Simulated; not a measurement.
The system is TaF3.

```
Ta F
1.0
     3.90120    0.00000    0.00000
     0.00000    3.90120    0.00000
     0.00000    0.00000    3.90120
Ta F
1 3
Direct
  0.00000 0.00000 0.00000
  0.00000 0.00000 0.50000
  0.00000 0.50000 0.00000
  0.50000 0.00000 0.00000
```

Program: an electronic-structure code. Alike in all runs: cell as given; smearing fermi-dirac 0.05 eV. Hardware: 2 threads of Arm Neoverse V1 (shared host).

Order these runs on this cell by their wall time, lowest first.
A. task band structure; level HSE03; potentials or basis built-in PAW; spin off; k mesh 4 × 4 × 4; cutoff (eV) 420; points for each segment of the path 4; mesh quality coarse
B. task single point; level PBE; potentials or basis built-in PAW; spin off; k mesh 7 × 7 × 7; cutoff (eV) 420; mesh quality not flagged
C. task band structure; level PBEsol; potentials or basis built-in PAW; spin SOC, no magnetisation; k mesh 7 × 7 × 7; cutoff (eV) 420; points for each segment of the path 14; mesh quality not flagged
D. task single point; level PBE; potentials or basis JTH PAW; spin off; k mesh 7 × 7 × 7; cutoff (eV) 1500; mesh quality not flagged

B (1 s), D (6.8 s), C (21 s), A (92 s).

Caveats: some runs use coarse meshes.

Not every run made on this cell is shown here.
